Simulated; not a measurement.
**AgI: response to strain**

Aim: deform AgI (zz strain of -1 %) and compute stress, forces and field gradients with LAPW, PAW and all-electron datasets made for the crystal.

Computed with an electronic-structure code (DFT LDA, scalar-relativistic, unless a step's input says otherwise).

**1. The system as given**

The structure is tetragonal, space group P4/nmm (No. 129). The conventional cell has a = 4.580 Å, b = 4.580 Å, c = 6.000 Å, α = 90.00°, β = 90.00°, γ = 90.00°. Around Ag (site symmetry -4m2) lie 4 I at 2.91 Å and 4 Ag at 3.24 Å. I (site symmetry 4mm) is surrounded by 4 Ag at 2.91 Å.

Structure file:

```xyz
4
Lattice="4.5800 0.0000 0.0000 0.0000 4.5800 0.0000 0.0000 0.0000 6.0000" Properties=species:S:1:pos:R:3 pbc="T T T"
Ag    0.0000    0.0000    0.0000
Ag    2.2900    2.2900    0.0000
I     2.2900    0.0000    1.8000
I     0.0000    2.2900    4.2000
```

Atoms are numbered in the order of the input: Ag1, Ag2, I3, I4.

**2. The deformed structure**

Space group P4/nmm before, P4/nmm after.

**3. Full-potential LAPW**

input.yaml reads:

```yaml
crystal:
  lattice:
    - [4.58, 0.0, 0.0]
    - [0.0, 4.58, 0.0]
    - [0.0, 0.0, 5.94]
  atoms:
    - { symbol: Ag, position: [0.0, 0.0, 0.0] }
    - { symbol: Ag, position: [0.5, 0.5, 0.0] }
    - { symbol: I, position: [0.5, 0.0, 0.3] }
    - { symbol: I, position: [0.0, 0.5, 0.7] }
kpoints:
  mp_grid: { grid: [6, 6, 5] }
  band_path:
    path:
      - [0.0, 0.0, 0.0]
      - [0.0, 0.5, 0.0]
      - [0.5, 0.5, 0.0]
      - [0.0, 0.0, 0.0]
      - [0.0, 0.0, 0.5]
      - [0.0, 0.5, 0.5]
      - [0.5, 0.5, 0.5]
      - [0.0, 0.0, 0.5]
      - [0.0, 0.5, 0.0]
    npoints: 5
scf:
  occupations: { method: fermi_dirac, width: 0.02 }
hamiltonian:
  xc: lda
  pseudopotentials: { kind: all_electron, lapw: { basis_error: 0.001 } }
output:
  forces: true
  stress: true
  eigenvalues: true
```

Launch:

```
> dft run input.yaml --threads 1 --pin off --max-ram 4096MiB --backend cpu --events-out ev --progress --plain --runs-dir out
```

The log of the run (excerpt; [...] marks lines left out):

```text
LAPW: plane waves up to 7.767 Å⁻¹, error target 1.0e-3 eV per atom; small_component_spin mean_spin; Ag in spheres of 1.473 Å, 19 of its electrons in bands, Dirac shells []; I in spheres of 1.429 Å, 25 of its electrons in bands, Dirac shells []
[...]
Pseudopotentials: kind: all_electron
Pseudopotential: Ag, LAPW, valence charge 19, Koelling and Harmon's equation, gaussian nucleus
Pseudopotential: I, LAPW, valence charge 25, Koelling and Harmon's equation, gaussian nucleus
Functional definition: SPW92
[...]
Crystal: 4 atoms, lattice volume = 124.600 Å³
Basis set: ecut = 229.82051773129552 eV, 1011 PW (Γ), exchange–correlation at level 2
Bands: 53, of which v1, the nominal top of the filled ones, is band 44 counted from 1 (43 counted from 0)
Symmetry: 16 space group operations
Space group: P4/nmm (ITA 129), of the structure as read, at distance tolerance 5.0e-5 Å
k-points: 30 of 180
[...]
SCF iter   1: F=—  HF=-676018.790129 eV  |F-HF|=—  |Δ(HF+E_count)|=         —  Δρ=1.05e-2  dr2=2.32e-1  ethr=2.62e-4  ⟨swp⟩=3.0  Hψ=10496  notcnv=0
[...]
the basis was enlarged: its passes take 65.9 KiB over the memory plan, 1 of 1 planned eigensolver slots
[...]
SCF iter   9: F=-676018.543229 eV  HF=-676018.543229 eV  |F-HF|=3.10e-8  |Δ(HF+E_count)|=   6.96e-8  Δρ=3.58e-6  dr2=3.33e-8  ethr=2.16e-10  ⟨swp⟩=2.6  Hψ=4646  notcnv=0
[...]
NSCF: frozen V_eff on 41 k-points
SCF converged after 9 iterations
Free energy (F): -676018.543229 eV
[...]
E sigma→0 (E₀):  -676018.543229 eV
Fermi energy:    9.627256 eV
[...]
--- Forces (eV/Å), atoms counted from 1 ---
  atom   1  Ag    -0.00000000     0.00000000     0.00000000
  atom   2  Ag     0.00000000     0.00000000    -0.00000000
  atom   3  I     -0.00000000     0.00000000    -0.60528734
  atom   4  I      0.00000000     0.00000000     0.60528734
[...]
--- Stress (GPa, compression-positive) ---
       -4.022973       0.000000      -0.000000
        0.000000      -4.022973       0.000000
       -0.000000       0.000000      -3.141836
  P = ⅓ Tr σ = -3.7293 GPa (-37.293 kbar)
--- Band table (eV; the first three rows and the last of 30) ---
[...]
```

Run time: 58 s. Hardware: 1 thread of Arm Neoverse V1, shared host; peak memory 0.5 GiB.

Result: pressure -3.73 GPa; gap 1.07 eV, direct at Γ; largest force 0.605 eV/Å.

**4. PAW on the default files**

input.yaml reads:

```yaml
crystal:
  lattice:
    - [4.58, 0.0, 0.0]
    - [0.0, 4.58, 0.0]
    - [0.0, 0.0, 5.94]
  atoms:
    - { symbol: Ag, position: [0.0, 0.0, 0.0] }
    - { symbol: Ag, position: [0.5, 0.5, 0.0] }
    - { symbol: I, position: [0.5, 0.0, 0.3] }
    - { symbol: I, position: [0.0, 0.5, 0.7] }
kpoints:
  mp_grid: { grid: [6, 6, 5] }
scf:
  occupations: { method: fermi_dirac, width: 0.02 }
hamiltonian:
  xc: lda
  pseudopotentials: { kind: paw }
output:
  forces: true
  stress: true
  eigenvalues: true
  efg: { contact_densities: true }
```

Launch:

```
> dft run input.yaml --threads 1 --pin off --max-ram 4096MiB --backend cpu --events-out ev --progress --plain --runs-dir out
```

The log of the run:

```text
Ag, I: output.efg is read without spin–orbit coupling, which moves field gradients at and beside such atoms by some per cent and up to a factor of two; PAW files take it under magnetization.noncollinear and magnetization.spin_orbit
Engine: dft
Pseudopotentials: kind: paw
Pseudopotential: Ag, paw, valence charge 19, recommended cutoff 420 eV (normal)
Pseudopotential: I, paw, valence charge 17, recommended cutoff 420 eV (normal)
[... 1 set-up line as earlier in the session ...]
  exchange = slater_x
  correlation = pw_c
Crystal: 4 atoms, lattice volume = 124.600 Å³
Basis set: ecut = 420 eV, 2467 PW (Γ)
Bands: 44, of which v1, the nominal top of the filled ones, is band 36 counted from 1 (35 counted from 0)
[... 2 set-up lines as earlier in the session ...]
k-points: 30 of 180
Non-local potential: Ag, projectors of the file, l = 0: 3, l = 1: 2, l = 2: 2, l = 3: 1
Non-local potential: I, projectors of the file, l = 0: 2, l = 1: 2, l = 2: 2, l = 3: 2
PAW form: soft (Blöchl's): semilocal exchange-correlation on the pseudo side does not see the compensation charge
PAW frozen core: Ag, regenerated for the run's functional, and the local potential with it (the file was generated under x = pbe(κ = 0.804, μ = 0.2195149727645171), c = pbe(β = 0.06672455060314922))
PAW frozen core: I, regenerated for the run's functional, and the local potential with it (the file was generated under x = pbe(κ = 0.804, μ = 0.2195149727645171), c = pbe(β = 0.06672455060314922))
PAW one-centre angular grid: Ag, 590 points (default); XC on 64 Gauss nodes
PAW one-centre angular grid: I, 590 points (default); XC on 64 Gauss nodes
Initial density: superposition of atomic densities (neutral atoms: chi_scale 0, normalization atom), corrected by the library's trained network
Initial wavefunctions: pseudopotential atomic-orbital guess
Functional: x = slater, c = lda
SCF iter   1: F=—  HF=-29628.481749 eV  |F-HF|=—  |Δ(HF+E_count)|=         —  Δρ=7.35e-3  dr2=5.25e-2  ethr=1.77e-3  ⟨swp⟩=7.9  Hψ=5708  notcnv=0  defer=2
preconditioner: auto → Resta (q_TF=auto, 2.490 Å⁻¹)  ε∞=5.4  [insulator: Δε(μ)=1.004 eV  Ē_g=9.566 eV  σ=0.020 eV  W_gap=1.00  n_scr=28 (ndim 8)  ℏωp=20.0 eV  f_vac=0.141  D(μ)=0.00/eV (n_scr^D=0)  ε∞_Penn≈5.4]
SCF iter   2: F=—  HF=-29628.467592 eV  |F-HF|=—  |Δ(HF+E_count)|=   1.42e-2  Δρ=2.81e-3  dr2=7.20e-3  ethr=7.29e-5  ⟨swp⟩=2.1  Hψ=2195  notcnv=0  defer=84
SCF iter   3: F=—  HF=-29628.466058 eV  |F-HF|=—  |Δ(HF+E_count)|=   1.53e-3  Δρ=1.19e-3  dr2=1.44e-3  ethr=1.00e-5  ⟨swp⟩=2.0  Hψ=1410  notcnv=0  defer=54
automatic band count: iteration 3 solves 43 bands in place of 44: the levels show a gap, and the empty bands left out lie too high to hold charge; the band table lists the bands solved (type scf.n_extra_bands for more)
SCF iter   4: F=—  HF=-29628.465845 eV  |F-HF|=—  |Δ(HF+E_count)|=   2.13e-4  Δρ=2.06e-4  dr2=7.26e-5  ethr=2.01e-6  ⟨swp⟩=2.0  Hψ=1682  notcnv=0  defer=54
SCF iter   5: F=—  HF=-29628.465845 eV  |F-HF|=—  |Δ(HF+E_count)|=   7.17e-7  Δρ=6.19e-5  dr2=8.71e-6  ethr=1.01e-7  ⟨swp⟩=1.5  Hψ=1360  notcnv=0  defer=54
SCF iter   6: F=—  HF=-29628.465848 eV  |F-HF|=—  |Δ(HF+E_count)|=   2.73e-6  Δρ=1.67e-5  dr2=5.58e-7  ethr=1.21e-8  ⟨swp⟩=2.2  Hψ=1726  notcnv=0  defer=54
SCF iter   7: F=-29628.465849 eV  HF=-29628.465849 eV  |F-HF|=7.54e-9  |Δ(HF+E_count)|=   2.99e-7  Δρ=4.73e-6  dr2=3.68e-8  ethr=1.39e-10  ⟨swp⟩=10.7  Hψ=5720  notcnv=0
SCF 1 converged in 7 iterations: F = -29628.465849 eV  dr2 = 3.68e-8
SCF converged after 7 iterations
Free energy (F): -29628.465849 eV
Harris-Foulkes:  -29628.465849 eV  (|F-HF|=7.54e-9)
Internal energy: -29628.465849 eV  (E = F + TS)
E sigma→0 (E₀):  -29628.465849 eV
Fermi energy:    8.190741 eV
--- Per-component energies (eV) ---
  E_band       = -1496.901895
  E_kinetic    = 1434.032971
  E_local      = -10826.680841  (includes V_loc(G=0)·N_el)
  E_nonlocal   = 6.025723
  E_hartree    = 5141.578872
  E_xc         = -618.497162
  E_vxc        = -722.016932  (∫ρ·V_xc dr)
  E_paw        = -16864.329620  (= ΣΔE_a)
  E_vpaw       = -1671.419145  (= ΣTr[D̂ρ^β])
  E_aug_tail   = 0.000651  (compensation charges beyond the density's cutoff)
  E_ewald      = -7903.608488
  E_core_change = 3.012045  (= ΣΔE_core)
  E_smearing   = -0.000000  (= −TS)
  E_closure    = 0.000000  (closes the sum)
  Σ components = -29628.465849   (vs F -29628.465849, Δ=0.00e0)
--- Forces (eV/Å), atoms counted from 1 ---
  atom   1  Ag    -0.00000000     0.00000000     0.00000000
  atom   2  Ag     0.00000000     0.00000000     0.00000000
  atom   3  I     -0.00000000     0.00000000    -0.60682569
  atom   4  I      0.00000000     0.00000000     0.60682569
  max |Σ_I F_I| component: 1.08e-19 eV/Å
--- Stress (GPa, compression-positive) ---
       -4.028686       0.000000      -0.000000
        0.000000      -4.028686       0.000000
       -0.000000       0.000000      -3.152505
  P = ⅓ Tr σ = -3.7366 GPa (-37.366 kbar)
--- PAW observables at the nuclei: V_zz in 10²¹ V/m², potentials from the cell's mean, atoms counted from 1 ---
  atom   1  Ag V_zz =    -0.516836   η = 0.0000   by run symmetry: allowed
            electrostatic potential = -7474.831765 V   contact ρ = 944508.408507 e/Å³
  atom   2  Ag V_zz =    -0.516836   η = 0.0000   by run symmetry: allowed
            electrostatic potential = -7474.831765 V   contact ρ = 944508.408507 e/Å³
  atom   3  I  V_zz =   +10.149026   η = 0.0000   by run symmetry: allowed
            electrostatic potential = -8888.611963 V   contact ρ = 1597666.322412 e/Å³
  atom   4  I  V_zz =   +10.149026   η = 0.0000   by run symmetry: allowed
            electrostatic potential = -8888.611963 V   contact ρ = 1597666.322412 e/Å³
--- Band table (eV; the first three rows and the last of 30) ---
  k-point 0: bands = ["-82.8592", "-82.8572", "-46.4500", "-46.4500", "-46.4301", "-46.4301", "-46.4261", "-46.4226", "-37.0359", "-37.0355", "-37.0294", "-37.0294", "-37.0287", "-37.0287", "-37.0031", "-37.0026", "-37.0012", "-37.0005", "-5.2457", "-4.5964", "2.8361", "3.4450", "3.4756", "3.4756", "3.6780", "4.1300", "4.1300", "4.7010", "4.9337", "4.9759", "5.3619", "5.7073", "5.7073", "6.8623", "7.6494", "7.6494", "8.7179", "10.8041", "11.5919", "12.8274", "12.8274", "13.8038", "16.3983"]
  k-point 1: bands = ["-82.8592", "-82.8572", "-46.4500", "-46.4500", "-46.4301", "-46.4301", "-46.4261", "-46.4226", "-37.0359", "-37.0355", "-37.0294", "-37.0294", "-37.0286", "-37.0286", "-37.0030", "-37.0026", "-37.0012", "-37.0005", "-5.1946", "-4.6538", "2.8627", "3.3756", "3.4104", "3.4104", "3.6783", "4.1874", "4.1874", "4.7107", "4.9337", "4.9635", "5.3619", "5.8477", "5.8477", "6.6854", "7.4492", "7.4492", "9.3078", "10.9147", "11.6910", "13.0073", "13.0073", "13.1424", "15.8669"]
  k-point 2: bands = ["-82.8592", "-82.8572", "-46.4500", "-46.4500", "-46.4301", "-46.4301", "-46.4261", "-46.4226", "-37.0359", "-37.0355", "-37.0294", "-37.0294", "-37.0286", "-37.0286", "-37.0029", "-37.0027", "-37.0012", "-37.0005", "-5.0738", "-4.7847", "2.9500", "3.2205", "3.3254", "3.3254", "3.6788", "4.2558", "4.2558", "4.7267", "4.9230", "4.9336", "5.3619", "6.1959", "6.1959", "6.5415", "7.0138", "7.0138", "10.4674", "11.2097", "11.6394", "12.2872", "13.3642", "13.3642", "14.5850"]
  k-point 29: bands = ["-82.8582", "-82.8582", "-46.4518", "-46.4518", "-46.4284", "-46.4284", "-46.4244", "-46.4244", "-37.0356", "-37.0356", "-37.0295", "-37.0295", "-37.0287", "-37.0287", "-37.0026", "-37.0026", "-37.0009", "-37.0009", "-4.7236", "-4.7236", "3.2118", "3.2118", "3.8550", "3.8550", "3.9895", "3.9895", "4.2379", "4.2379", "4.7413", "4.7413", "5.1369", "5.1369", "5.2954", "5.2954", "5.9784", "5.9784", "11.9595", "11.9595", "12.3906", "12.3906", "15.2077", "15.2077", "15.3189"]
```

Wall time 9.2 s (1 thread of Arm Neoverse V1, shared host); peak memory 0.45 GiB.

Result: pressure -3.74 GPa; gap on the k mesh 1.07 eV; largest force 0.607 eV/Å; Vzz Ag1 -0.52 (η = 0.00), I3 10.15 (η = 0.00) (10²¹ V/m²).

[end of part 1 of 2]
